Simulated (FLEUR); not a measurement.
# ZrS2 (P-3m1) in FLEUR: a series of runs, part 2 of 2

FLEUR MaX-R8.1 (later development tree). Earlier steps stand in the parts before.

## 3. Band structure, r2SCAN

Changes to inp.xml since step 2:

```diff
@@ -7,5 +7,8 @@
       <cutoffs Kmax="5.08" Gmax="15.7" GmaxXC="15.7" numbands="0"/>
-      <scfLoop itmax="60" minDistance="0.00001" maxIterBroyd="15" imix="Anderson" alpha="0.05" precondParam="0.0" spinf="2.0" sdNocoIR="T"/>
-      <coreElectrons ctail="T" frcor="F" kcrel="0" coretail_lmax="0"/>
-      <xcFunctional name="PBEs" relativisticCorrections="F"/>
+      <scfLoop itmax="80" minDistance="0.0001" maxIterBroyd="30" imix="Anderson" alpha="0.05" precondParam="0.0" spinf="2.0" sdNocoIR="T"/>
+      <coreElectrons ctail="F" frcor="F" kcrel="0" coretail_lmax="0"/>
+      <xcFunctional name="LibXC" relativisticCorrections="F">
+         <LibXCName exchange="mgga_x_r2scan" correlation="mgga_c_r2scan"/>
+         <AuxGGA exchange="117" correlation="130"/>
+      </xcFunctional>
       <magnetism jspins="1"/>
```

crystal.txt

```
ZrS2
&input cartesian=F /
3.6913825498  0.0000000000  0.0000000000
-1.8456912749  3.1968310632  0.0000000000
0.0000000000  0.0000000000  6.0410770100
1.8897261246
1.0 1.0 1.0

3
40 0.0000000000  0.0000000000  0.0000000000
16 0.3333333333  0.6666666667  0.2379099700
16 0.6666666667  0.3333333333  0.7620900300

&kpt div1=8 div2=8 div3=5 gamma=T /
```

Changes to inp.xml (bands) since step 2:

```diff
@@ -7,5 +7,8 @@
       <cutoffs Kmax="5.08" Gmax="15.7" GmaxXC="15.7" numbands="0"/>
-      <scfLoop itmax="60" minDistance="0.00001" maxIterBroyd="15" imix="Anderson" alpha="0.05" precondParam="0.0" spinf="2.0" sdNocoIR="T"/>
-      <coreElectrons ctail="T" frcor="F" kcrel="0" coretail_lmax="0"/>
-      <xcFunctional name="PBEs" relativisticCorrections="F"/>
+      <scfLoop itmax="80" minDistance="0.0001" maxIterBroyd="30" imix="Anderson" alpha="0.05" precondParam="0.0" spinf="2.0" sdNocoIR="T"/>
+      <coreElectrons ctail="F" frcor="F" kcrel="0" coretail_lmax="0"/>
+      <xcFunctional name="LibXC" relativisticCorrections="F">
+         <LibXCName exchange="mgga_x_r2scan" correlation="mgga_c_r2scan"/>
+         <AuxGGA exchange="117" correlation="130"/>
+      </xcFunctional>
       <magnetism jspins="1"/>
```

Potentials or basis: all-electron, FLAPW.

Launch:

```sh
inpgen -f crystal.txt -profile fastHighL
# inp.xml edited to the form shown
mpirun -n 4 fleur_MPI -pe_per_kpt 1
mpirun -n 4 fleur_MPI -pe_per_kpt 1   # second run, on inp.xml (bands)
```

What it wrote:

```text
Welcome to FLEUR        (www.flapw.de)
      MaX-Release 8.1          (www.max-centre.eu)

 func_ids         498         497         498         497
 func_ids         498         497         498         497
 func_ids         498         497         498         497
 func_ids         498         497         498         497
 MetaGGA potential functional detected - V_tau will be computed
 Auxiliary Potential for radial basis: exchange=         117  correlation=         130
 MetaGGA potential functional detected - V_tau will be computed
 Auxiliary Potential for radial basis: exchange=         117  correlation=         130
 MetaGGA potential functional detected - V_tau will be computed
 Auxiliary Potential for radial basis: exchange=         117  correlation=         130
 MetaGGA potential functional detected - V_tau will be computed
 Auxiliary Potential for radial basis: exchange=         117  correlation=         130
The functional 'Re-regularized SCAN exchange by Furness et al' is an exchange functional, it belongs to the 'MGGA' family and is defined in the reference(s):
[1] J. W. Furness, A. D. Kaplan, J. Ning, J. P. Perdew, and J. Sun.,  J. Phys. Chem. Lett. 11, 8208-8215 (2020)
[2] J. W. Furness, A. D. Kaplan, J. Ning, J. P. Perdew, and J. Sun.,  J. Phys. Chem. Lett. 11, 9248-9248 (2020)
The functional 'Re-regularized SCAN correlation by Furness et al' is a correlation functional, it belongs to the 'MGGA' family and is defined in the reference(s):
[... 10 lines left out ...]
The functional 'Re-regularized SCAN exchange by Furness et al' is an exchange functional, it belongs to the 'MGGA' family and is defined in the reference(s):
[1] J. W. Furness, A. D. Kaplan, J. Ning, J. P. Perdew, and J. Sun.,  J. Phys. Chem. Lett. 11, 8208-8215 (2020)
[2] J. W. Furness, A. D. Kaplan, J. Ning, J. P. Perdew, and J. Sun.,  J. Phys. Chem. Lett. 11, 9248-9248 (2020)
The functional 'Re-regularized SCAN correlation by Furness et al' is a correlation functional, it belongs to the 'MGGA' family and is defined in the reference(s):
[1] J. W. Furness, A. D. Kaplan, J. Ning, J. P. Perdew, and J. Sun.,  J. Phys. Chem. Lett. 11, 8208-8215 (2020)
[2] J. W. Furness, A. D. Kaplan, J. Ning, J. P. Perdew, and J. Sun.,  J. Phys. Chem. Lett. 11, 9248-9248 (2020)
 Using same functional for VXC and EXC
[... 44 lines left out ...]
[1] B. Hammer, L. B. Hansen, and J. K. Nørskov.,  Phys. Rev. B 59, 7413 (1999)
The functional 'Perdew, Burke & Ernzerhof' is a correlation functional, it belongs to the 'GGA' family and is defined in the reference(s):
[1] J. P. Perdew, K. Burke, and M. Ernzerhof.,  Phys. Rev. Lett. 77, 3865 (1996)
[2] J. P. Perdew, K. Burke, and M. Ernzerhof.,  Phys. Rev. Lett. 78, 1396 (1997)
 Using same functional for VXC and EXC
 Using auxiliary GGA potential for the first iteration of MetaGGA calculation.
The functional 'Hammer, Hansen, and Norskov' is an exchange functional, it belongs to the 'GGA' family and is defined in the reference(s):
[1] B. Hammer, L. B. Hansen, and J. K. Nørskov.,  Phys. Rev. B 59, 7413 (1999)
The functional 'Perdew, Burke & Ernzerhof' is a correlation functional, it belongs to the 'GGA' family and is defined in the reference(s):
[1] J. P. Perdew, K. Burke, and M. Ernzerhof.,  Phys. Rev. Lett. 77, 3865 (1996)
[2] J. P. Perdew, K. Burke, and M. Ernzerhof.,  Phys. Rev. Lett. 78, 1396 (1997)
 Using same functional for VXC and EXC
 Using auxiliary GGA potential for the first iteration of MetaGGA calculation.
 Reset of history
 Reset of history
 Iteration:     1   Distance:      18.36511009 me/bohr^3
The functional 'Hammer, Hansen, and Norskov' is an exchange functional, it belongs to the 'GGA' family and is defined in the reference(s):
[1] B. Hammer, L. B. Hansen, and J. K. Nørskov.,  Phys. Rev. B 59, 7413 (1999)
The functional 'Perdew, Burke & Ernzerhof' is a correlation functional, it belongs to the 'GGA' family and is defined in the reference(s):
[1] J. P. Perdew, K. Burke, and M. Ernzerhof.,  Phys. Rev. Lett. 77, 3865 (1996)
[2] J. P. Perdew, K. Burke, and M. Ernzerhof.,  Phys. Rev. Lett. 78, 1396 (1997)
 Using same functional for VXC and EXC
The functional 'Hammer, Hansen, and Norskov' is an exchange functional, it belongs to the 'GGA' family and is defined in the reference(s):
[1] B. Hammer, L. B. Hansen, and J. K. Nørskov.,  Phys. Rev. B 59, 7413 (1999)
The functional 'Perdew, Burke & Ernzerhof' is a correlation functional, it belongs to the 'GGA' family and is defined in the reference(s):
[1] J. P. Perdew, K. Burke, and M. Ernzerhof.,  Phys. Rev. Lett. 77, 3865 (1996)
[2] J. P. Perdew, K. Burke, and M. Ernzerhof.,  Phys. Rev. Lett. 78, 1396 (1997)
 Using same functional for VXC and EXC
The functional 'Hammer, Hansen, and Norskov' is an exchange functional, it belongs to the 'GGA' family and is defined in the reference(s):
[1] B. Hammer, L. B. Hansen, and J. K. Nørskov.,  Phys. Rev. B 59, 7413 (1999)
The functional 'Perdew, Burke & Ernzerhof' is a correlation functional, it belongs to the 'GGA' family and is defined in the reference(s):
[1] J. P. Perdew, K. Burke, and M. Ernzerhof.,  Phys. Rev. Lett. 77, 3865 (1996)
[... 395 lines left out ...]
 Using same functional for VXC and EXC
The functional 'Hammer, Hansen, and Norskov' is an exchange functional, it belongs to the 'GGA' family and is defined in the reference(s):
[1] B. Hammer, L. B. Hansen, and J. K. Nørskov.,  Phys. Rev. B 59, 7413 (1999)
The functional 'Perdew, Burke & Ernzerhof' is a correlation functional, it belongs to the 'GGA' family and is defined in the reference(s):
[1] J. P. Perdew, K. Burke, and M. Ernzerhof.,  Phys. Rev. Lett. 77, 3865 (1996)
[2] J. P. Perdew, K. Burke, and M. Ernzerhof.,  Phys. Rev. Lett. 78, 1396 (1997)
 Using same functional for VXC and EXC
The functional 'Hammer, Hansen, and Norskov' is an exchange functional, it belongs to the 'GGA' family and is defined in the reference(s):
[1] B. Hammer, L. B. Hansen, and J. K. Nørskov.,  Phys. Rev. B 59, 7413 (1999)
The functional 'Perdew, Burke & Ernzerhof' is a correlation functional, it belongs to the 'GGA' family and is defined in the reference(s):
[1] J. P. Perdew, K. Burke, and M. Ernzerhof.,  Phys. Rev. Lett. 77, 3865 (1996)
[2] J. P. Perdew, K. Burke, and M. Ernzerhof.,  Phys. Rev. Lett. 78, 1396 (1997)
 Using same functional for VXC and EXC
 Iteration:    18   Distance:       0.00007430 me/bohr^3

 ********************************************************************
 Run finished successfully
 Stop message:
   all done
 ********************************************************************
```

It took 1.8 min on 4 MPI ranks of Intel Xeon Platinum 8488C (Sapphire Rapids), shared host.

Results:

```
Free energy                                           : -119682.7568 eV
Band gap on the k mesh                                : 1.35 eV, indirect (least direct gap 1.93 eV)
Band gap along the path                               : 1.32 eV, indirect (least direct gap 1.93 eV)
Valence electrons inside the program's atomic spheres : Zr 9.75; S 3.70 (radii Zr 2.57, S 1.93 bohr)
```

Levels at the corners of the path, in eV from the valence-band top:
```
point  band 8  band 9  band 10  band 11  band 12  band 13  band 14  band 15  band 16  band 17
    Γ   -2.91   -2.91    -0.13    -0.13    -0.05     1.88     1.88     2.79     5.32     5.32
    M   -2.66   -2.58    -2.39    -1.71    -1.25     1.49     3.59     3.88     6.00     6.30
    K   -3.37   -3.37    -2.03    -2.03    -1.49     2.52     3.52     3.52     5.31     5.31
    Γ   -2.91   -2.91    -0.13    -0.13    -0.05     1.88     1.88     2.79     5.32     5.32
    A   -2.89   -2.89    -1.62    -0.23    -0.23     1.85     1.85     3.14     5.61     5.61
    L   -3.16   -2.69    -2.26    -1.05    -0.82     1.32     3.58     3.88     5.62     6.31
    H   -3.49   -3.12    -1.93    -1.81    -1.81     2.63     3.28     3.28     5.81     5.81
    A   -2.89   -2.89    -1.62    -0.23    -0.23     1.85     1.85     3.14     5.61     5.61
    L   -3.16   -2.69    -2.26    -1.05    -0.82     1.32     3.58     3.88     5.62     6.31
    M   -2.66   -2.58    -2.39    -1.71    -1.25     1.49     3.59     3.88     6.00     6.30
    K   -3.37   -3.37    -2.03    -2.03    -1.49     2.52     3.52     3.52     5.31     5.31
    H   -3.49   -3.12    -1.93    -1.81    -1.81     2.63     3.28     3.28     5.81     5.81
```

Core levels (eV from the Fermi level):
| atom | levels |
| --- | --- |
| 1 Zr | 1s1/2 -17813.3, 2s1/2 -2463.4, 2p1/2 -2254.1, 2p3/2 -2168.2, 3s1/2 -399.5, 3p1/2 -321.6, 3p3/2 -307.9, 3d3/2 -170.8, 3d5/2 -168.3 |
| 2 S | 1s1/2 -2398.5, 2s1/2 -204.3, 2p1/2 -149.7, 2p3/2 -148.4 |
| 3 S | 1s1/2 -2398.5, 2s1/2 -204.3, 2p1/2 -149.7, 2p3/2 -148.4 |

Caveat: the meta-GGA is that of a development version, with a GGA for the radial functions and cores and without core tails.

## 4. Comparison with measurements

Step 2. Against the measured gap of ZrS2, 1.68 eV (indirect; quoted in “Stress-Tuned Optical Transitions in Layered 1T-MX2 (M= Hf, Zr, Sn; X= S, Se) Crystals”, 2022, arxiv:2210.12074), the calculated 0.96 eV is off by -0.72 eV. Spin-orbit coupling on Zr is left out. The value is that of PBEsol, without temperature or zero-point motion. Semilocal functionals fall short of measured gaps as a rule. The cell is a database's relaxed one, not the measured one, which moves gaps too.

Step 3. Measured gap of ZrS2: 1.68 eV (indirect; quoted in “Stress-Tuned Optical Transitions in Layered 1T-MX2 (M= Hf, Zr, Sn; X= S, Se) Crystals”, 2022, arxiv:2210.12074). This calculation gives 1.32 eV (-0.36 eV). Spin-orbit coupling on Zr is left out. The value is that of r2SCAN, without temperature or zero-point motion. The cell is a database's relaxed one, not the measured one, which moves gaps too.
